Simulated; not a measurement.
The system is MgBr2.

```
Br Mg
1.0
     3.81000    0.00000    0.00000
    -1.90500    3.29956    0.00000
     0.00000    0.00000    6.26000
Br Mg
2 1
Cartesian
  1.9050 1.0999 4.6950
  0.0000 2.1997 1.5650
  0.0000 0.0000 0.0000
```

Base run:

| Property | Result |
| --- | --- |
| Program | unnamed code |
| Functional | PBEsol |
| Potentials or basis | all-electron LAPW, scalar-relativistic |
| Cutoff | 174 eV |
| Density cutoff | 697 eV |
| Basis error allowed | 0.002 eV/atom |
| k mesh | 6 × 6 × 4 |
| Occupations | fermi-dirac, width 0.05 eV |
| Spin | no spin polarisation |

Its results: band gap on the k mesh 4.12 eV, direct; pressure -0.9 GPa; largest force 0.403 eV/Å.

After a change of settings the same cell gave: band gap on the k mesh 3.96 eV, direct; pressure -0.9 GPa; largest force 0.399 eV/Å. Which change was it?
A. potentials or basis from all-electron LAPW, scalar-relativistic to all-electron LAPW, relativistic spinors; spin from no spin polarisation to spin-orbit coupling, no magnetisation
B. basis error allowed from 0.002 eV/atom to 0.001 eV/atom; k mesh from 6 × 6 × 4 to 8 × 8 × 5
C. k mesh from 6 × 6 × 4 to 8 × 8 × 5
D. potentials or basis from all-electron LAPW, scalar-relativistic to all-electron PAW datasets made for the crystal; k mesh from 6 × 6 × 4 to 8 × 8 × 5

A.

Spin-orbit coupling splits the band edges, which narrows the gap.

Caveats: the cell's inner coordinates are idealised or old, which leaves forces on the atoms; this functional lacks dispersion, which binds the layers, so the pressure and a relaxed spacing across them are unreliable.

Not every run made on this cell is shown here.

Timing: 8 timed runs behind this (inputs of 3 atoms) took 4 to 66 s of wall time each (median 7.5 s), on 2 threads of Arm Neoverse V2 or Intel Xeon 6975P-C (Granite Rapids). Of these: PBEsol band structure (5 runs), 4 to 10 s each; PBEsol single point, 6.8 s; PBEsol band structure with spin-orbit coupling, 66 s. The times give a sense of scale, and aren't a controlled comparison. The hosts were shared, and the program was a development build.
